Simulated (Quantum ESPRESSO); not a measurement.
**SnSeS: equation of state with LDA**

SnSeS:

```
Sn Se S
1.0
     3.76020    0.00000    0.00000
    -1.88010    3.25643    0.00000
     0.00000    0.00000    6.36403
Sn Se S
1 1 1
Direct
  0.33333 0.66667 0.00765
  0.00000 0.00000 0.75771
  0.66667 0.33333 0.23464
```

The cell comes from a database or a generator and needn't be the stable form of this composition.

```
Program             : Quantum ESPRESSO 7.5
Task                : equation of state
Functional          : LDA
Potentials or basis : GBRV 1.5 LDA
Cutoff              : 925 eV
Density cutoff      : 7401 eV
k mesh              : 8 × 8 × 4
Occupations         : fermi-dirac, width 0.05 eV
Spin                : no spin polarisation
```

| Property | Result |
| --- | --- |
| Equilibrium volume | 25.12 Å³/atom |
| Bulk modulus at fixed shape and positions | 73 GPa |
| Pressure derivative of the bulk modulus | 4.8 |

Energy against volume, from the lowest point:
```
volume (Å³/atom)  energy (meV/atom)
          24.417               4.46
          24.936               0.00
          25.456               0.66
          25.975               5.87
          26.495              15.11
          27.015              27.91
          27.534              43.89
```

All runs of the series together: 5.5 min on 2 threads of Intel(R) Xeon(R) 6975P-C (Granite Rapids) (shared host).

Caveat: the cell was scaled at fixed shape and fractional positions, which overstates the stiffness of a crystal with free parameters, most of all of layers and chains.
